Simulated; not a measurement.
**Calculated with an electronic-structure code: ScCuO2, settings compared**

Input:

```yaml
crystal:
  lattice:
    - [3.17673786, 0.0, 0.0]
    - [-1.58836893, 2.75114037, 0.0]
    - [0.0, 0.0, 11.25159717]
  atoms:
    - { symbol: Cu, position: [0.3333, 0.6667, 0.25] }
    - { symbol: Cu, position: [0.6666, 0.3333, 0.75] }
    - { symbol: Sc, position: [0.0, 0.0, 0.5] }
    - { symbol: Sc, position: [0.0, 0.0, 0.0] }
    - { symbol: O, position: [0.3333, 0.6667, 0.08928] }
    - { symbol: O, position: [0.6666, 0.3333, 0.58928] }
    - { symbol: O, position: [0.3333, 0.6667, 0.41072] }
    - { symbol: O, position: [0.6667, 0.3334, 0.91072] }
  symmetry: { tolerance: 0.0003 }
kpoints:
  mp_grid: { grid: [6, 6, 2], shift: [0, 0, 0] }
magnetization:
  spin_polarized: false
scf:
  occupations: { method: fermi_dirac }
hamiltonian:
  pseudopotentials: { kind: paw }
  xc: r2scan
  hubbard:
    projectors: all-electron-ortho-atomic
    sites: [{ species: Cu, l: d, u: 3.66, j: 0.86 }]
basis:
  ecutwfc: 500
output:
  forces: true
  stress: true
  eigenvalues: true
relax:
  max_steps: 40
  cell: {}
```

Launch command:

```bash
dft run input.yaml --threads 1 --pin off --max-ram 2560MiB --backend cpu --events-out ev --progress --plain --runs-dir out
```

Origin of the cell: a database entry, scaled a little.

The smearing width isn't typed, so it takes its default of 0.1 eV.

Output of this run (shortened):

```
SCF iter   1: F=—  HF=-19827.097679 eV  Δρ=6.42e-2  dr2=3.17e0  dr2_τ=3.91e-1
SCF iter   2: F=—  HF=-19827.354691 eV  Δρ=4.76e-2  dr2=1.31e0  dr2_τ=4.86e-2  defer=17
SCF iter   3: F=—  HF=-19827.401022 eV  Δρ=2.37e-2  dr2=4.23e-1  dr2_τ=1.74e-2  defer=12
SCF iter   4: F=—  HF=-19827.450959 eV  Δρ=9.38e-3  dr2=7.79e-2  dr2_τ=3.49e-3  defer=12
SCF iter   5: F=—  HF=-19827.471409 eV  Δρ=3.66e-3  dr2=8.20e-3  dr2_τ=1.13e-3  defer=12
SCF iter   6: F=—  HF=-19827.472092 eV  Δρ=7.78e-4  dr2=5.37e-4  dr2_τ=2.81e-5  defer=12
SCF iter   7: F=—  HF=-19827.472383 eV  Δρ=4.97e-4  dr2=1.86e-4  dr2_τ=4.97e-6  defer=12
SCF iter   8: F=—  HF=-19827.472379 eV  Δρ=7.39e-5  dr2=3.04e-6  dr2_τ=7.27e-8  defer=12
SCF iter   9: F=—  HF=-19827.472378 eV  Δρ=2.16e-5  dr2=3.44e-7  dr2_τ=2.46e-8  defer=12
SCF iter  10: F=-19827.472378 eV  HF=-19827.472378 eV  Δρ=2.86e-6  dr2=1.20e-8  dr2_τ=5.70e-10
relax step   1: F+E_penalty+E_count = -19827.472378 eV  Δ(F+E_penalty+E_count) = +0.000e0 eV  max|allowed force component| = 6.431e-2 eV/Å  Δτ_max = 0.0000 Å  P = +6.314 GPa  Ω = 98.335 Å³  ( […]
relax step   2: F+E_penalty+E_count = -19827.533316 eV  Δ(F+E_penalty+E_count) = -6.094e-2 eV  max|allowed force component| = 2.021e-1 eV/Å  Δτ_max = 0.0025 Å  P = +1.762 GPa  Ω = 101.016 Å³ […]
relax step   3: F+E_penalty+E_count = -19827.543151 eV  Δ(F+E_penalty+E_count) = -9.836e-3 eV  max|allowed force component| = 7.376e-2 eV/Å  Δτ_max = 0.0027 Å  P = +0.174 GPa  Ω = 101.941 Å³ […]
relax step   4: F+E_penalty+E_count = -19827.543765 eV  Δ(F+E_penalty+E_count) = -6.136e-4 eV  max|allowed force component| = 5.604e-3 eV/Å  Δτ_max = 0.0015 Å  P = -0.007 GPa  Ω = 102.021 Å³ […]
relax step   5: F+E_penalty+E_count = -19827.546464 eV  Δ(F+E_penalty+E_count) = -2.699e-3 eV  max|allowed force component| = 5.485e-3 eV/Å  Δτ_max = 0.0000 Å  P = -0.006 GPa  Ω = 102.021 Å³  stress off target by 5.10e-2 GPa […]
relax step   6: F+E_penalty+E_count = -19827.546475 eV  Δ(F+E_penalty+E_count) = -1.155e-5 eV  max|allowed force component| = 3.416e-4 eV/Å  Δτ_max = 0.0001 Å  P = -0.000 GPa  Ω = 102.011 Å³ […]
relax step   7: F+E_penalty+E_count = -19827.546469 eV  Δ(F+E_penalty+E_count) = +6.715e-6 eV  max|allowed force component| = 3.527e-4 eV/Å  Δτ_max = 0.0000 Å  P = -0.000 GPa  Ω = 102.011 Å³  stress off target by 2.93e-3 GPa […]
SCF 7 converged in 5 iterations: F = -19827.546469 eV  dr2 = 1.78e-11
basis re-selected at this cell: Δ(F+E_penalty+E_count) = +6.715e-6 eV, ΔP = +0.000 GPa vs the last step (what re-selecting the basis moved, of the pressure what is left beyond the Pulay corre […]
SCF converged after 5 iterations
Free energy (F): -19827.546469 eV
Harris-Foulkes:  -19827.546469 eV  (|F-HF|=1.09e-11)
Internal energy: -19827.546468 eV  (E = F + TS)
E sigma→0 (E₀):  -19827.546468 eV
Entropy (-TS):   -0.000000 eV (-0.000 meV/atom)
Fermi energy:    10.411617 eV
--- Per-component energies (eV) ---
  E_band       = -1362.481933
  E_kinetic    = 1833.725524
  E_local      = -13229.233529  (includes V_loc(G=0)·N_el)
  E_nonlocal   = 1153.407051
  E_hartree    = 5597.294362
  E_xc         = -663.168780
  E_vxc        = -956.882579  (∫ρ·V_xc dr)
  E_hubbard    = 0.736482  (on-site DFT+U / exact-exchange correction)
  E_vhub       = -25.730766  (the Hubbard potential's part of the band-sum identity)
  E_paw        = -5936.680630  (= ΣΔE_a)
  E_vpaw       = -1395.761791  (= ΣTr[D̂ρ^β])
  E_aug_tail   = 0.004313  (compensation charges beyond the density's cutoff)
  E_vtau       = 63.401282  (kinetic-family band-sum trace: ∫τ·v_τ [+ j·A + Jᵃ·Aᵃ] dr)
  E_ewald      = -8582.424297
  E_core_change = -1.206963  (= ΣΔE_core)
  E_smearing   = -0.000000  (= −TS)
  Σ components = -19827.546469   (vs F -19827.546469, Δ=0.00e0)
--- DFT+U+J on-site energies (Liechtenstein; fll double counting; per corrected site; eV) ---
  site 0 (l=d): U=3.6600  J=0.8600  Tr N=9.7156  E_int=139.211463  E_dc=138.843222  E_U=0.368241
  site 1 (l=d): U=3.6600  J=0.8600  Tr N=9.7156  E_int=139.211463  E_dc=138.843222  E_U=0.368241
--- Forces (eV/Å), atoms counted from 1 ---
  atom   1  Cu    -0.000000    -0.000000     0.000000
  atom   2  Cu    -0.000000     0.000000     0.000000
  atom   3  Sc    -0.000000    -0.000000     0.000000
  atom   4  Sc    -0.000000    -0.000000    -0.000000
  atom   5  O      0.000000    -0.000000     0.000353
  atom   6  O      0.000000     0.000000     0.000353
  atom   7  O     -0.000000    -0.000000    -0.000353
  atom   8  O      0.000000     0.000000    -0.000353
  max |Σ_I F_I| component: 2.31e-18 eV/Å
--- Stress (GPa, compression-positive) ---
       -0.001603      -0.000000       0.000000
       -0.000000      -0.001603       0.000000
        0.000000       0.000000       0.002929
  P = ⅓ Tr σ = -0.0001 GPa (-0.001 kbar)
Occupation matrices written to <dir>
--- Relaxed structure (5 steps of the walk, 5 accepted, 2 SCFs on fresh bases) ---
  F+E_penalty+E_count = -19827.546469 eV   max|allowed force component| = 3.527e-4 eV/Å   (the final SCF, on the basis selected at the relaxed cell)
  cell:  # Å, volume = 102.0110 Å³
    - [3.210725, 0.0, 0.0]
    - [-1.605362, 2.780569, 0.0]
    - [0.0, 0.0, 11.426427]
  atoms:
    - { symbol: Cu, position: [0.333333, 0.666667, 0.25] }
    - { symbol: Cu, position: [0.666667, 0.333333, 0.750000] }
    - { symbol: Sc, position: [2.602e-17, 5.204e-18, 0.5] }
    - { symbol: Sc, position: [2.602e-17, 5.204e-18, 0.0] }
    - { symbol: O, position: [0.333333, 0.666667, 0.089122] }
    - { symbol: O, position: [0.666667, 0.333333, 0.589122] }
    - { symbol: O, position: [0.333333, 0.666667, 0.410878] }
    - { symbol: O, position: [0.666667, 0.333333, 0.910878] }
```

The same input was run again with these changes:

1. `hamiltonian.xc` r2scan → pbesol; `crystal.symmetry` { tolerance: 0.0003 } → { detect: false }
2. `scf.convergence.dr2_threshold` default → 1.0e-08; `scf.algorithm` default → direct_min

```csv
run,end,SCF iterations,volume (Å³/atom),max force component (eV/Å),moment (μB),ΔE(σ→0) (meV/atom)
base,converged,45,12.75,0.000,–,0
1,converged,37,12.57,0.001,–,–
2,converged,45,12.75,0.000,–,0.00
```

Energies are compared only where functional, datasets, charge and starting cell are the same.

Caveats of the base run: the relaxation held the start's symmetry, so the end may be a saddle point.

Time of the base run: 38 s of wall time on 1 CPU thread(s) of a shared host, from the program's own first density.
